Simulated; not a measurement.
## LDA, PBE, PBEsol and r²SCAN on CsH

```
Cs H
1.0
     3.81841    0.00000    0.00000
     0.00000    3.81841    0.00000
     0.00000    0.00000    3.81841
Cs H
1 1
Direct
  0.00000 0.00000 0.00000
  0.50000 0.50000 0.50000
```

Atom numbers follow the list: Cs1, H2.

Structure from Materials Project entry mp-632319 (possibly hypothetical), not relaxed further.

Spin–orbit coupling is left out, though it moves levels of the heavy atoms by tenths of an eV or more.

One fixed cell is solved with several functionals by LAPW (all electrons), scalar-relativistically. A positive pressure means that the functional wants a larger cell.

The runs use a Γ-centred 8×8×8 k mesh, Fermi–Dirac smearing of 0.01 eV, basis error target 0.5 meV/atom, no spin polarisation.

```tsv
setting	P (GPa)	gap over the k mesh and a high-symmetry path (eV)	lowest level at Γ above −25 eV, from the valence-band top or, without a gap, the Fermi level (eV)
r²SCAN	?	3.18	-22.45
LDA	?	2.30	-21.91
PBEsol	-0.92	2.45	-21.83
PBE	0.36	2.67	-21.79
```

(1) Fill in "P (GPa)" for the row "r²SCAN".

(2) Give the missing entry: row "LDA", column "P (GPa)".

Results:

(1) -0.05.

(2) -1.94.

Run times: 4 timed runs behind this (inputs of 2 atoms) took 5.1 to 7 s of wall time each, on one thread of Arm Neoverse V1 (where recorded). Launch command: `dft run input.yaml --threads 1 --pin off --max-ram 2048MiB --backend cpu --events-out ev --progress --plain --runs-dir out`. Some hosts were shared with other jobs. The program was a development build.
